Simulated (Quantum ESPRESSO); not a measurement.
# MnRh (Pm-3m) in Quantum ESPRESSO: equation of state

How stiff is MnRh in PBEsol, and what volume does it want? The cell is scaled to several volumes.

All numbers are computed with Quantum ESPRESSO 7.5; they aren't measurements. Logs are shortened: lines on timing, memory, paths and dates and some standing lists are left out, and cuts for length are marked.

**1. The crystal as given**

The structure is cubic, space group Pm-3m (No. 221). Conventional cell: a = 3.044 Å, b = 3.044 Å, c = 3.044 Å, α = 90.00°, β = 90.00°, γ = 90.00°. Rh (site symmetry m-3m) is surrounded by 8 Mn at 2.64 Å. Mn (site symmetry m-3m) is surrounded by 8 Rh at 2.64 Å.

**2. Single point, PBEsol, collinear spin, ferromagnetic start, 13.26 Å³/atom**

pw.in reads:

```
&CONTROL
  calculation = 'scf'
  prefix = 'pwscf'
  outdir = './tmp'
  pseudo_dir = './pseudo'
  tstress = .true.
  disk_io = 'nowf'
/
&SYSTEM
  ibrav = 0
  nat = 2
  ntyp = 2
  ecutwfc = 45
  ecutrho = 360
  nbnd = 25
  occupations = 'smearing'
  smearing = 'fd'
  degauss = 0.00367493
  nspin = 2
  starting_magnetization(1) = 0.04
  starting_magnetization(2) = 0.2667
/
&ELECTRONS
  conv_thr = 4d-10
  electron_maxstep = 120
  mixing_beta = 0.3
/
ATOMIC_SPECIES
Rh   102.9055 rh_pbesol_v1.4.uspp.F.UPF
Mn    54.9380 mn_pbesol_v1.5.uspp.F.UPF
CELL_PARAMETERS angstrom
   2.9818601149    0.0000000000    0.0000000000
   0.0000000000    2.9818601149    0.0000000000
   0.0000000000    0.0000000000    2.9818601149
ATOMIC_POSITIONS crystal
Rh     0.5000000000    0.5000000000    0.5000000000
Mn     0.0000000000    0.0000000000    0.0000000000
K_POINTS automatic
9 9 9 0 0 0
```

Potentials or basis: GBRV 1.5 PBEsol.

The run is started by

```console
$ OMP_NUM_THREADS=1 mpirun -n 2 pw.x -nk 2 -in pw.in > pw.out
```

pw.out:

```text
This program is part of the open-source Quantum ESPRESSO suite
     for quantum simulation of materials; please cite
         "P. Giannozzi et al., J. Phys.:Condens. Matter 21 395502 (2009);
         "P. Giannozzi et al., J. Phys.:Condens. Matter 29 465901 (2017);
         "P. Giannozzi et al., J. Chem. Phys. 152 154105 (2020);
     in publications or presentations arising from this work. More details at

     Message from routine setup:
     using ibrav=0 with symmetry is DISCOURAGED, use correct ibrav instead

     K-points division:     npool     =       2
     Subspace diagonalization in iterative solution of the eigenvalue problem:
     a serial algorithm will be used

     G-vector sticks info
     --------------------
     sticks:   dense  smooth     PW     G-vecs:    dense   smooth      PW
     Sum         901     441    145                20479     7153    1357

     Using Slab Decomposition

     bravais-lattice index     =            0
     lattice parameter (alat)  =       5.6349  a.u.
     unit-cell volume          =     178.9198 (a.u.)^3
     number of atoms/cell      =            2
     number of atomic types    =            2
     number of electrons       =        30.00
     number of Kohn-Sham states=           25
     kinetic-energy cutoff     =      45.0000  Ry
     charge density cutoff     =     360.0000  Ry
     scf convergence threshold =      4.0E-10
     mixing beta               =       0.3000
     number of iterations used =            8  plain     mixing
     Exchange-correlation= SLA  PW   PSX  PSC
                           (   1   4  10   8   0   0   0)

     celldm(1)=   5.634899  celldm(2)=   0.000000  celldm(3)=   0.000000
     celldm(4)=   0.000000  celldm(5)=   0.000000  celldm(6)=   0.000000

     crystal axes: (cart. coord. in units of alat)
               a(1) = (   1.000000   0.000000   0.000000 )
               a(2) = (   0.000000   1.000000   0.000000 )
               a(3) = (   0.000000   0.000000   1.000000 )

     reciprocal axes: (cart. coord. in units 2 pi/alat)
               b(1) = (  1.000000  0.000000  0.000000 )
               b(2) = (  0.000000  1.000000  0.000000 )
               b(3) = (  0.000000  0.000000  1.000000 )

     PseudoPot. # 1 for Rh read from file:
     rh_pbesol_v1.4.uspp.F.UPF
     Pseudo is Ultrasoft + core correction, Zval = 15.0
     Generated by new atomic code, or converted to UPF format
     Using radial grid of  969 points,  7 beta functions with:
                l(1) =   0
                l(2) =   0
                l(3) =   1
                l(4) =   1
                l(5) =   2
                l(6) =   2
                l(7) =   2
     Q(r) pseudized with  8 coefficients,  rinner =    1.200   1.200   1.200
                                                       1.200   1.200

     PseudoPot. # 2 for Mn read from file:
     mn_pbesol_v1.5.uspp.F.UPF
     Pseudo is Ultrasoft + core correction, Zval = 15.0
     Generated by new atomic code, or converted to UPF format
     Using radial grid of  859 points,  6 beta functions with:
                l(1) =   0
                l(2) =   0
                l(3) =   1
                l(4) =   1
                l(5) =   2
                l(6) =   2
     Q(r) pseudized with  8 coefficients,  rinner =    0.950   0.950   0.950
                                                       0.950   0.950

     atomic species   valence    mass     pseudopotential
     Rh               15.00   102.90550     Rh( 1.00)
     Mn               15.00    54.93800     Mn( 1.00)

     Starting magnetic structure
     atomic species   magnetization
     Rh              0.040
     Mn              0.267

     48 Sym. Ops., with inversion, found

   Cartesian axes

     site n.     atom                  positions (alat units)
         1        Rh     tau(   1) = (   0.5000000   0.5000000   0.5000000  )
         2        Mn     tau(   2) = (   0.0000000   0.0000000   0.0000000  )

     number of k points=    35  Fermi-Dirac smearing, width (Ry)=  0.0037
                       cart. coord. in units 2pi/alat
        k(    1) = (   0.0000000   0.0000000   0.0000000), wk =   0.0013717
        k(    2) = (   0.0000000   0.0000000   0.1111111), wk =   0.0082305
        k(    3) = (   0.0000000   0.0000000   0.2222222), wk =   0.0082305
        k(    4) = (   0.0000000   0.0000000   0.3333333), wk =   0.0082305
        k(    5) = (   0.0000000   0.0000000   0.4444444), wk =   0.0082305
        k(    6) = (   0.0000000   0.1111111   0.1111111), wk =   0.0164609
[... 27 lines left out ...]
        k(   34) = (   0.3333333   0.4444444   0.4444444), wk =   0.0329218
        k(   35) = (   0.4444444   0.4444444   0.4444444), wk =   0.0109739

     Dense  grid:    20479 G-vectors     FFT dimensions: (  36,  36,  36)

     Smooth grid:     7153 G-vectors     FFT dimensions: (  25,  25,  25)

     Check: negative core charge=   -0.000011
     Generating pointlists ...
[... 60 lines left out ...]

     negative rho (up, down):  2.674E-02 2.910E-02

     Magnetic moment per site  (integrated on atomic sphere of radius R)
     atom   1 (R=0.357)  charge= 12.9282  magn=  0.5481
     atom   2 (R=0.357)  charge= 13.4441  magn=  3.3612

     End of self-consistent calculation

 ------ SPIN UP ------------

          k = 0.0000 0.0000 0.0000 (   925 PWs)   bands (ev):

   -61.6180 -30.4552 -30.4552 -30.4552 -27.3862 -27.3862 -27.3862  10.7710
    13.3875  13.3875  16.2640  16.2640  16.2640  17.9916  17.9916  19.4444
    19.4444  19.4444  27.9458  27.9458  27.9458  35.4433  35.4433  38.0754
    39.2923

          k = 0.0000 0.0000 0.1111 (   916 PWs)   bands (ev):

   -61.6175 -30.4608 -30.4533 -30.4533 -27.4043 -27.3867 -27.3867  11.0221
    13.5054  13.5431  16.2610  16.2610  16.3485  17.8377  18.0515  19.1360
    19.1360  19.3391  26.7696  28.5284  28.5284  35.2010  35.8807  39.0191
    39.1505

          k = 0.0000 0.0000 0.2222 (   908 PWs)   bands (ev):

   -61.6162 -30.4748 -30.4484 -30.4484 -27.4497 -27.3879 -27.3879  11.7317
    13.8493  13.9464  16.2755  16.2755  16.5938  17.4013  18.2200  18.4334
    18.4334  19.0408  24.4675  30.0388  30.0388  34.6451  35.9659  38.9204
    39.7693

          k = 0.0000 0.0000 0.3333 (   912 PWs)   bands (ev):

   -61.6148 -30.4907 -30.4430 -30.4430 -27.5012 -27.3893 -27.3893  12.7488
    14.3855  14.3949  16.3653  16.3653  16.7577  16.9741  17.6782  17.6782
    18.4844  18.6004  22.1814  32.0889  32.0889  34.1015  35.8360  38.7687
    38.9290

          k = 0.0000 0.0000 0.4444 (   896 PWs)   bands (ev):
[... 195 lines left out ...]
          k = 0.3333 0.3333 0.4444 (   921 PWs)   bands (ev):

   -61.6067 -30.5015 -30.4877 -30.4797 -27.5042 -27.4818 -27.4718  14.2421
    14.7927  14.8059  15.5558  15.7023  16.1599  17.9686  18.0562  18.3783
    18.7012  22.8469  24.4998  28.2464  28.4021  30.1321  30.2037  33.0536
    35.2941

          k = 0.3333 0.4444 0.4444 (   919 PWs)   bands (ev):

   -61.6057 -30.4984 -30.4976 -30.4787 -27.5048 -27.5045 -27.4784  14.2657
    14.7577  14.7760  15.3144  16.1821  16.2151  17.9935  18.0052  18.5413
    18.7611  24.1076  25.1583  27.0633  27.9660  29.6221  31.1719  31.3042
    33.2543

          k = 0.4444 0.4444 0.4444 (   925 PWs)   bands (ev):

   -61.6047 -30.4934 -30.4915 -30.4915 -27.5085 -27.5085 -27.5062  14.5834
    14.7375  14.7375  15.8293  15.8293  15.8628  17.9983  17.9983  18.7677
    18.7677  25.6084  27.0328  27.0328  27.4863  29.4703  29.4703  29.5759
    31.2030

 ------ SPIN DOWN ----------

          k = 0.0000 0.0000 0.0000 (   925 PWs)   bands (ev):

   -57.7547 -27.0451 -27.0451 -27.0451 -26.5445 -26.5445 -26.5445  11.2616
    14.4157  14.4157  17.4732  17.4732  17.4732  20.6708  20.6708  21.7598
    21.7598  21.7598  28.5491  28.5491  28.5491  36.6732  36.6732  39.2080
    39.5018

          k = 0.0000 0.0000 0.1111 (   916 PWs)   bands (ev):

   -57.7541 -27.0484 -27.0329 -27.0329 -26.5666 -26.5552 -26.5552  11.5140
    14.5254  14.5727  17.4146  17.4146  17.5451  20.4965  20.7307  21.4402
    21.4402  21.6605  27.4875  29.1955  29.1955  36.4460  37.0047  39.3783
    39.7500

          k = 0.0000 0.0000 0.2222 (   908 PWs)   bands (ev):

   -57.7527 -27.0555 -26.9991 -26.9991 -26.6234 -26.5851 -26.5851  12.2253
    14.8343  14.9810  17.2683  17.2683  17.7439  20.0237  20.7841  20.7841
    20.8735  21.3924  25.3784  30.8150  30.8150  35.9340  36.9394  39.1840
    40.1750

          k = 0.0000 0.0000 0.3333 (   912 PWs)   bands (ev):

   -57.7510 -27.0605 -26.9533 -26.9533 -26.6908 -26.6266 -26.6266  13.2350
    15.2652  15.4424  17.1049  17.1049  18.0106  19.4060  20.1968  20.1968
    20.9743  21.0474  23.3954  32.9479  32.9479  35.4496  36.6424  39.0576
    39.6847

          k = 0.0000 0.0000 0.4444 (   896 PWs)   bands (ev):
[... 195 lines left out ...]
          k = 0.3333 0.3333 0.4444 (   921 PWs)   bands (ev):

   -57.7416 -27.1213 -27.0946 -27.0115 -26.7069 -26.6428 -26.6226  14.8101
    15.3564  15.5553  16.9302  17.0481  18.1276  19.8867  20.0558  21.2877
    21.5768  24.3969  25.7697  29.2633  29.4973  30.9184  31.1101  33.8782
    35.7776

          k = 0.3333 0.4444 0.4444 (   919 PWs)   bands (ev):

   -57.7404 -27.1049 -27.0951 -27.0064 -26.7135 -26.6670 -26.6514  14.7793
    15.3245  15.3399  16.8784  18.0936  18.1454  19.6624  19.9099  21.4603
    21.6694  25.4755  26.3447  28.2124  29.1400  30.4721  31.9676  32.0811
    33.7726

          k = 0.4444 0.4444 0.4444 (   925 PWs)   bands (ev):

   -57.7393 -27.0615 -27.0395 -27.0395 -26.7201 -26.7201 -26.6976  15.0220
    15.1363  15.1363  17.9241  17.9241  17.9745  19.6256  19.6256  21.6803
    21.6803  26.8621  28.1801  28.1801  28.8407  30.1311  30.3069  30.3069
    31.8079

     the Fermi energy is    19.1203 ev

!    total energy              =    -382.25374876 Ry
     estimated scf accuracy    <          1.4E-10 Ry
     smearing contrib. (-TS)   =      -0.00109894 Ry
     internal energy E=F+TS    =    -382.25264982 Ry

     The total energy is F=E-TS. E is the sum of the following terms:
     one-electron contribution =    -113.70685083 Ry
     hartree contribution      =      78.30854336 Ry
     xc contribution           =     -56.22711652 Ry
     ewald contribution        =    -290.62722582 Ry

     total magnetization       =     4.03 Bohr mag/cell
     absolute magnetization    =     4.07 Bohr mag/cell

     convergence has been achieved in  13 iterations

     Computing stress (Cartesian axis) and pressure

     negative rho (up, down):  2.674E-02 2.910E-02
          total   stress  (Ry/bohr**3)                   (kbar)     P=       14.99
   0.00010191   0.00000000   0.00000000           14.99        0.00        0.00
   0.00000000   0.00010191   0.00000000            0.00       14.99        0.00
   0.00000000   0.00000000   0.00010191            0.00        0.00       14.99

=------------------------------------------------------------------------------=
   JOB DONE.
=------------------------------------------------------------------------------=
```

Wall time 32 s (2 MPI ranks of Intel Xeon at 2.50GHz (Skylake/Cascade Lake), shared host); peak memory 0.3 GiB.

What came out:

| Item | Value |
| --- | --- |
| Free energy | -5200.8272 eV |
| Pressure | 1.5 GPa |
| Band gap on the k mesh | none (metal or under the smearing width) |
| Net moment | 4.03 μB per cell |
| Absolute moment | 4.07 μB per cell |
| Site moments | Rh +0.55; Mn +3.36 μB |
| Valence electrons inside the program's atomic spheres | Rh 12.93; Mn 13.44 |

**3. Single point, PBEsol, collinear spin, ferromagnetic start, 13.54 Å³/atom**

Changes to pw.in since step 2:

```diff
@@ -31,5 +31,5 @@
 CELL_PARAMETERS angstrom
-   2.9818601149    0.0000000000    0.0000000000
-   0.0000000000    2.9818601149    0.0000000000
-   0.0000000000    0.0000000000    2.9818601149
+   3.0028598217    0.0000000000    0.0000000000
+   0.0000000000    3.0028598217    0.0000000000
+   0.0000000000    0.0000000000    3.0028598217
 ATOMIC_POSITIONS crystal
```

Potentials or basis: GBRV 1.5 PBEsol.

The run is started by

```console
$ OMP_NUM_THREADS=1 mpirun -n 2 pw.x -nk 2 -in pw.in > pw.out
```

Wall time 33 s (2 MPI ranks of Intel Xeon at 2.50GHz (Skylake/Cascade Lake), shared host); peak memory 0.3 GiB.

The run converged. Its results:

```
Free energy                                           : -5200.8253 eV
Pressure                                              : -2.9 GPa
Band gap on the k mesh                                : none (metal or under the smearing width)
Net moment                                            : 4.05 μB per cell
Absolute moment                                       : 4.09 μB per cell
Site moments                                          : Rh +0.53; Mn +3.40 μB
Valence electrons inside the program's atomic spheres : Rh 12.96; Mn 13.45
```

**4. Single point, PBEsol, collinear spin, ferromagnetic start, 13.82 Å³/atom**

Changes to pw.in since step 3:

```diff
@@ -31,5 +31,5 @@
 CELL_PARAMETERS angstrom
-   3.0028598217    0.0000000000    0.0000000000
-   0.0000000000    3.0028598217    0.0000000000
-   0.0000000000    0.0000000000    3.0028598217
+   3.0235698542    0.0000000000    0.0000000000
+   0.0000000000    3.0235698542    0.0000000000
+   0.0000000000    0.0000000000    3.0235698542
 ATOMIC_POSITIONS crystal
```

The run is started by

```console
$ OMP_NUM_THREADS=1 mpirun -n 2 pw.x -nk 2 -in pw.in > pw.out
```

Wall time 37 s (2 MPI ranks of Intel Xeon at 2.50GHz (Skylake/Cascade Lake), shared host); peak memory 0.3 GiB.

Results (log left out):

```
Free energy                                           : -5200.8090 eV
Pressure                                              : -6.7 GPa
Band gap on the k mesh                                : none (metal or under the smearing width)
Net moment                                            : 4.07 μB per cell
Absolute moment                                       : 4.11 μB per cell
Site moments                                          : Rh +0.51; Mn +3.44 μB
Valence electrons inside the program's atomic spheres : Rh 13.00; Mn 13.46
```

**5. Single point, PBEsol, collinear spin, ferromagnetic start, 14.10 Å³/atom**

Changes to pw.in since step 4:

```diff
@@ -31,5 +31,5 @@
 CELL_PARAMETERS angstrom
-   3.0235698542    0.0000000000    0.0000000000
-   0.0000000000    3.0235698542    0.0000000000
-   0.0000000000    0.0000000000    3.0235698542
+   3.0440000000    0.0000000000    0.0000000000
+   0.0000000000    3.0440000000    0.0000000000
+   0.0000000000    0.0000000000    3.0440000000
 ATOMIC_POSITIONS crystal
```

The run is started by

```console
$ OMP_NUM_THREADS=1 mpirun -n 2 pw.x -nk 2 -in pw.in > pw.out
```

Wall time 35 s (2 MPI ranks of Intel Xeon at 2.50GHz (Skylake/Cascade Lake), shared host); peak memory 0.3 GiB.

The run converged. Its results:

| Quantity | Value |
| --- | --- |
| Free energy | -5200.7801 eV |
| Pressure | -10.0 GPa |
| Band gap on the k mesh | none (metal or under the smearing width) |
| Net moment | 4.08 μB per cell |
| Absolute moment | 4.13 μB per cell |
| Site moments | Rh +0.50; Mn +3.48 μB |
| Valence electrons inside the program's atomic spheres | Rh 13.04; Mn 13.47 |

**6. Single point, PBEsol, collinear spin, ferromagnetic start, 14.38 Å³/atom**

Changes to pw.in since step 5:

```diff
@@ -31,5 +31,5 @@
 CELL_PARAMETERS angstrom
-   3.0440000000    0.0000000000    0.0000000000
-   0.0000000000    3.0440000000    0.0000000000
-   0.0000000000    0.0000000000    3.0440000000
+   3.0641595279    0.0000000000    0.0000000000
+   0.0000000000    3.0641595279    0.0000000000
+   0.0000000000    0.0000000000    3.0641595279
 ATOMIC_POSITIONS crystal
```

Potentials or basis: GBRV 1.5 PBEsol.

The run is started by

```console
$ OMP_NUM_THREADS=1 mpirun -n 2 pw.x -nk 2 -in pw.in > pw.out
```

It took 36 s on 2 MPI ranks of Intel Xeon at 2.50GHz (Skylake/Cascade Lake), shared host; peak memory 0.32 GiB.

Results (log left out):

| Quantity | Value |
| --- | --- |
| Free energy | -5200.7401 eV |
| Pressure | -13.0 GPa |
| Band gap on the k mesh | none (metal or under the smearing width) |
| Net moment | 4.09 μB per cell |
| Absolute moment | 4.15 μB per cell |
| Site moments | Rh +0.47; Mn +3.51 μB |
| Valence electrons inside the program's atomic spheres | Rh 13.07; Mn 13.48 |

**7. Single point, PBEsol, collinear spin, ferromagnetic start, 14.67 Å³/atom**

Changes to pw.in since step 6:

```diff
@@ -31,5 +31,5 @@
 CELL_PARAMETERS angstrom
-   3.0641595279    0.0000000000    0.0000000000
-   0.0000000000    3.0641595279    0.0000000000
-   0.0000000000    0.0000000000    3.0641595279
+   3.0840572252    0.0000000000    0.0000000000
+   0.0000000000    3.0840572252    0.0000000000
+   0.0000000000    0.0000000000    3.0840572252
 ATOMIC_POSITIONS crystal
```

The run is started by

```console
$ OMP_NUM_THREADS=1 mpirun -n 2 pw.x -nk 2 -in pw.in > pw.out
```

Wall time 39 s (2 MPI ranks of Intel Xeon at 2.50GHz (Skylake/Cascade Lake), shared host); peak memory 0.32 GiB.

The run converged. Its results:

| Property | Result |
| --- | --- |
| Free energy | -5200.6900 eV |
| Pressure | -15.7 GPa |
| Band gap on the k mesh | none (metal or under the smearing width) |
| Net moment | 4.10 μB per cell |
| Absolute moment | 4.16 μB per cell |
| Site moments | Rh +0.45; Mn +3.55 μB |
| Valence electrons inside the program's atomic spheres | Rh 13.10; Mn 13.49 |

**8. Single point, PBEsol, collinear spin, ferromagnetic start, 14.95 Å³/atom**

Changes to pw.in since step 7:

```diff
@@ -31,5 +31,5 @@
 CELL_PARAMETERS angstrom
-   3.0840572252    0.0000000000    0.0000000000
-   0.0000000000    3.0840572252    0.0000000000
-   0.0000000000    0.0000000000    3.0840572252
+   3.1037014315    0.0000000000    0.0000000000
+   0.0000000000    3.1037014315    0.0000000000
+   0.0000000000    0.0000000000    3.1037014315
 ATOMIC_POSITIONS crystal
```

The run is started by

```console
$ OMP_NUM_THREADS=1 mpirun -n 2 pw.x -nk 2 -in pw.in > pw.out
```

Wall time 37 s (2 MPI ranks of Intel Xeon at 2.50GHz (Skylake/Cascade Lake), shared host); peak memory 0.32 GiB.

Results (log left out):

```yaml
Free_energy: -5200.6313 eV
Pressure: -18.0 GPa
Band_gap_on_the_k_mesh: none (metal or under the smearing width)
Net_moment: 4.10 μB per cell
Absolute_moment: 4.17 μB per cell
Site_moments: Rh +0.43; Mn +3.58 μB
Valence_electrons_inside_the_program's_atomic_spheres: Rh 13.13; Mn 13.50
```

**9. Equation of state, PBEsol, collinear spin, ferromagnetic start**

Potentials or basis: GBRV 1.5 PBEsol.

This step only gathers the single runs of the series.

Results:

| Item | Value |
| --- | --- |
| Equilibrium volume | 13.36 Å³/atom |
| Bulk modulus | 207 GPa |
| Pressure derivative of the bulk modulus | 4.8 |

Energy against volume, from the lowest point:
| volume (Å³/atom) | energy (meV/atom) |
| --- | --- |
| 13.257 | 0.00 |
| 13.539 | 0.96 |
| 13.821 | 9.10 |
| 14.103 | 23.53 |
| 14.385 | 43.56 |
| 14.667 | 68.58 |
| 14.949 | 97.95 |
